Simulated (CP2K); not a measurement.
# GaAs (F-43m) in CP2K: settings compared, part 2 of 2

CP2K 2026.2. The steps go on from the part before.

## (12) Single point, PBEsol, 22.59 Å³/atom (strain 6 of 0.005)

The input, gaas_elastic.inp:

```
&GLOBAL
  PROJECT gaas_elastic
  RUN_TYPE ENERGY_FORCE
  PRINT_LEVEL LOW
&END GLOBAL
&FORCE_EVAL
  METHOD QS
  STRESS_TENSOR ANALYTICAL
  &DFT
    BASIS_SET_FILE_NAME BASIS_MOLOPT_UZH
    POTENTIAL_FILE_NAME POTENTIAL_UZH
    WFN_RESTART_FILE_NAME previous-RESTART.kp
    &MGRID
      CUTOFF 450
      REL_CUTOFF 60
      NGRIDS 5
    &END MGRID
    &QS
      METHOD GPW
      EPS_DEFAULT 1.0E-10
    &END QS
    &KPOINTS
      SCHEME MONKHORST-PACK 6 6 6
      GAMMA_CENTERED T
      SYMMETRY T
      SYMMETRY_BACKEND SPGLIB
    &END KPOINTS
    &SCF
      SCF_GUESS RESTART
      EPS_SCF 1.0E-6
      MAX_SCF 100
      ADDED_MOS 10
      CHOLESKY OFF
      EPS_EIGVAL 1.0E-7
      &DIAGONALIZATION ON
        ALGORITHM STANDARD
      &END DIAGONALIZATION
      &MIXING ON
        METHOD BROYDEN_MIXING
        ALPHA 0.4
        BETA 1.5
        NBUFFER 8
      &END MIXING
      &SMEAR ON
        METHOD FERMI_DIRAC
        ELECTRONIC_TEMPERATURE [K] 580.226
      &END SMEAR
    &END SCF
    &XC
      &XC_FUNCTIONAL
        &GGA_X_PBE_SOL
        &END GGA_X_PBE_SOL
        &GGA_C_PBE_SOL
        &END GGA_C_PBE_SOL
      &END XC_FUNCTIONAL
    &END XC
    &PRINT
      &KPOINTS ON
      &END KPOINTS
      &MULLIKEN ON
      &END MULLIKEN
      &MO ON
        ENERGIES T
        OCCUPATION_NUMBERS T
        &EACH
          QS_SCF 0
        &END EACH
        ADD_LAST NUMERIC
      &END MO
    &END PRINT
  &END DFT
  &SUBSYS
    &CELL
      A 3.9977821018 0.0000000000 0.0000000000
      B 2.0162018470 3.4621375820 0.0000000000
      C 2.0046613163 1.1540458607 3.2641652169
      PERIODIC XYZ
    &END CELL
    &COORD
      SCALED
      As  0.7500000000 0.7500000000 0.7500000000
      Ga  0.0000000000 0.0000000000 0.0000000000
    &END COORD
    &KIND As
      BASIS_SET TZVP-MOLOPT-PBE-GTH-q5
      POTENTIAL GTH-PBE-q5
    &END KIND
    &KIND Ga
      BASIS_SET TZVP-MOLOPT-PBE-GTH-q13
      POTENTIAL GTH-PBE-q13
    &END KIND
    &PRINT
      &ATOMIC_COORDINATES ON
      &END ATOMIC_COORDINATES
      &CELL ON
      &END CELL
    &END PRINT
  &END SUBSYS
  &PRINT
    &FORCES ON
    &END FORCES
    &STRESS_TENSOR ON
    &END STRESS_TENSOR
  &END PRINT
&END FORCE_EVAL
```

Potentials or basis: POTENTIAL_UZH As GTH-PBE-q5, Ga GTH-PBE-q13; TZVP-MOLOPT-PBE-GTH basis.

Run with:

```
> OMP_NUM_THREADS=1 cp2k.psmp -i gaas_elastic.inp -o gaas_elastic.out
```

It converged, with:

* Free energy: -2197.4184 eV
* Pressure: 1.7 GPa
* Largest force: 0.035 eV/Å
* Band gap on the k mesh: 0.36 eV, direct
* Mulliken charges: As +0.40; Ga -0.40 e

Caveat: Mulliken charges move with the basis; the potentials were made for another functional, which shifts forces and pressure; the basis of atomic orbitals isn't converged, which shifts pressures, moduli and gaps.

## (13) Single point, PBEsol, 22.59 Å³/atom (strain 6 of -0.005)

Changes to gaas_elastic.inp since step 12:

```diff
@@ -74,4 +74,4 @@
       A 3.9977821018 0.0000000000 0.0000000000
-      B 2.0162018470 3.4621375820 0.0000000000
-      C 2.0046613163 1.1540458607 3.2641652169
+      B 1.9815802548 3.4621375820 0.0000000000
+      C 1.9931207855 1.1540458607 3.2641652169
       PERIODIC XYZ
```

Run with:

```
> OMP_NUM_THREADS=1 cp2k.psmp -i gaas_elastic.inp -o gaas_elastic.out
```

It converged, with:

```yaml
Free_energy: -2197.4184 eV
Pressure: 1.7 GPa
Largest_force: 0.034 eV/Å
Band_gap_on_the_k_mesh: 0.36 eV, direct
Mulliken_charges: As +0.40; Ga -0.40 e
```

Caveat: Mulliken charges move with the basis; the potentials were made for another functional, which shifts forces and pressure; the basis of atomic orbitals isn't converged, which shifts pressures, moduli and gaps.

## (14) Elastic constants, PBEsol, 22.59 Å³/atom

No new run: the results of the series are fitted here.

Results (log left out):

- Clamped-ion elastic constants C11, C12, C44: 114, 54, 77 GPa
- Voigt bulk modulus: 74 GPa

Caveat: the ions weren't relaxed under strain, which makes shear constants too stiff where sites are free; the potentials were made for another functional, which shifts forces and pressure; the basis of atomic orbitals isn't converged, which shifts pressures, moduli and gaps.

## (15) Band structure, PBE

The input, gaas_bands.inp:

```
&GLOBAL
  PROJECT gaas_bands
  RUN_TYPE ENERGY_FORCE
  PRINT_LEVEL LOW
&END GLOBAL
&FORCE_EVAL
  METHOD QS
  STRESS_TENSOR ANALYTICAL
  &DFT
    BASIS_SET_FILE_NAME BASIS_MOLOPT
    POTENTIAL_FILE_NAME GTH_POTENTIALS
    &MGRID
      CUTOFF 450
      REL_CUTOFF 60
      NGRIDS 5
    &END MGRID
    &QS
      METHOD GPW
      EPS_DEFAULT 1.0E-9
    &END QS
    &KPOINTS
      SCHEME MONKHORST-PACK 8 8 8
      GAMMA_CENTERED T
      SYMMETRY T
      SYMMETRY_BACKEND SPGLIB
    &END KPOINTS
    &SCF
      SCF_GUESS ATOMIC
      EPS_SCF 1.0E-6
      MAX_SCF 100
      ADDED_MOS 10
      CHOLESKY OFF
      EPS_EIGVAL 1.0E-7
      &DIAGONALIZATION ON
        ALGORITHM STANDARD
      &END DIAGONALIZATION
      &MIXING ON
        METHOD BROYDEN_MIXING
        ALPHA 0.4
        BETA 1.5
        NBUFFER 8
      &END MIXING
      &SMEAR ON
        METHOD FERMI_DIRAC
        ELECTRONIC_TEMPERATURE [K] 580.226
      &END SMEAR
    &END SCF
    &XC
      &XC_FUNCTIONAL
        &GGA_X_PBE
        &END GGA_X_PBE
        &GGA_C_PBE
        &END GGA_C_PBE
      &END XC_FUNCTIONAL
    &END XC
    &PRINT
      &KPOINTS ON
      &END KPOINTS
      &MULLIKEN ON
      &END MULLIKEN
      &MO ON
        ENERGIES T
        OCCUPATION_NUMBERS T
        &EACH
          QS_SCF 0
        &END EACH
        ADD_LAST NUMERIC
      &END MO
      &BAND_STRUCTURE
        FILE_NAME bands.bs
        ADDED_MOS 6
        &KPOINT_SET
          UNITS B_VECTOR
          NPOINTS 10
          SPECIAL_POINT GAMMA 0.00000000 0.00000000 0.00000000
          SPECIAL_POINT X 0.50000000 0.00000000 0.50000000
          SPECIAL_POINT W 0.50000000 0.25000000 0.75000000
          SPECIAL_POINT K 0.37500000 0.37500000 0.75000000
          SPECIAL_POINT GAMMA 0.00000000 0.00000000 0.00000000
          SPECIAL_POINT L 0.50000000 0.50000000 0.50000000
          SPECIAL_POINT U 0.62500000 0.25000000 0.62500000
          SPECIAL_POINT W 0.50000000 0.25000000 0.75000000
          SPECIAL_POINT L 0.50000000 0.50000000 0.50000000
          SPECIAL_POINT K 0.37500000 0.37500000 0.75000000
        &END KPOINT_SET
        &KPOINT_SET
          UNITS B_VECTOR
          NPOINTS 10
          SPECIAL_POINT U 0.62500000 0.25000000 0.62500000
          SPECIAL_POINT X 0.50000000 0.00000000 0.50000000
        &END KPOINT_SET
      &END BAND_STRUCTURE
    &END PRINT
  &END DFT
  &SUBSYS
    &CELL
      A 3.9977696088 0.0000000000 0.0000000000
      B 1.9988848044 3.4621700397 0.0000000000
      C 1.9988848044 1.1540566799 3.2641652169
      PERIODIC XYZ
    &END CELL
    &COORD
      SCALED
      As  0.7500000000 0.7500000000 0.7500000000
      Ga  0.0000000000 0.0000000000 0.0000000000
    &END COORD
    &KIND As
      BASIS_SET DZVP-MOLOPT-SR-GTH-q5
      POTENTIAL GTH-PBE-q5
    &END KIND
    &KIND Ga
      BASIS_SET DZVP-MOLOPT-SR-GTH-q13
      POTENTIAL GTH-PBE-q13
    &END KIND
    &PRINT
      &ATOMIC_COORDINATES ON
      &END ATOMIC_COORDINATES
      &CELL ON
      &END CELL
      &SYMMETRY ON
      &END SYMMETRY
    &END PRINT
  &END SUBSYS
  &PRINT
    &FORCES ON
    &END FORCES
    &STRESS_TENSOR ON
    &END STRESS_TENSOR
  &END PRINT
&END FORCE_EVAL
```

Potentials or basis: GTH_POTENTIALS As GTH-PBE-q5, Ga GTH-PBE-q13; DZVP-MOLOPT-SR-GTH basis.

Run with:

```
> OMP_NUM_THREADS=1 cp2k.psmp -i gaas_bands.inp -o gaas_bands.out
```

It converged, with:

| Property | Result |
| --- | --- |
| Free energy | -2202.0342 eV |
| Pressure | 4.2 GPa |
| Band gap on the k mesh | 0.50 eV, direct |
| Band gap along the path | 0.50 eV, direct |
| Mulliken charges | As -0.20; Ga +0.20 e |

Levels at the corners of the path, in eV from the valence-band top:
| point | band 6 | band 7 | band 8 | band 9 | band 10 | band 11 | band 12 | band 13 |
| --- | --- | --- | --- | --- | --- | --- | --- | --- |
| Γ | -12.75 | 0.00 | 0.00 | 0.00 | 0.50 | 3.77 | 3.77 | 3.77 |
| X | -10.26 | -6.85 | -2.70 | -2.70 | 1.56 | 1.68 | 10.45 | 10.45 |
| W | -10.20 | -6.67 | -3.55 | -3.37 | 4.67 | 4.84 | 5.61 | 6.35 |
| K | -10.30 | -6.66 | -3.88 | -2.28 | 2.01 | 4.74 | 8.29 | 8.30 |
| Γ | -12.75 | 0.00 | 0.00 | 0.00 | 0.50 | 3.77 | 3.77 | 3.77 |
| L | -11.00 | -6.66 | -1.15 | -1.15 | 1.01 | 4.75 | 4.75 | 8.85 |
| U | -10.30 | -6.66 | -3.88 | -2.28 | 2.01 | 4.74 | 8.29 | 8.30 |
| W | -10.20 | -6.67 | -3.55 | -3.37 | 4.67 | 4.84 | 5.61 | 6.35 |
| L | -11.00 | -6.66 | -1.15 | -1.15 | 1.01 | 4.75 | 4.75 | 8.85 |
| K | -10.30 | -6.66 | -3.88 | -2.28 | 2.01 | 4.74 | 8.29 | 8.30 |
| U | -10.30 | -6.66 | -3.88 | -2.28 | 2.01 | 4.74 | 8.29 | 8.30 |
| X | -10.26 | -6.85 | -2.70 | -2.70 | 1.56 | 1.68 | 10.45 | 10.45 |

Caveat: Mulliken charges move with the basis; the basis of atomic orbitals isn't converged, which shifts pressures, moduli and gaps; the run breaks the cell's symmetry a little.

## (16) Against experiment

Step 15. Against the measured gap of GaAs, 1.412 eV (direct; 300 K; “Evidence of valence band perturbations in GaAsN/GaAs(001): A combined variable-angle spectroscopic ellipsometry and modulated photoreflectance investigation”, 2008, arxiv:0805.2212), the calculated 0.50 eV is off by -0.91 eV. 3 values of this kind are on record (1.412 to 1.51 eV); this one was drawn at random among those near their median, those with a stated uncertainty first. Spin-orbit coupling on As, Ga is left out. The value is that of PBE in an atomic basis (GTH_POTENTIALS As GTH-PBE-q5, Ga GTH-PBE-q13; DZVP-MOLOPT-SR-GTH basis), whose error adds to the functional's,, without temperature or zero-point motion. Semilocal functionals fall short of measured gaps as a rule.
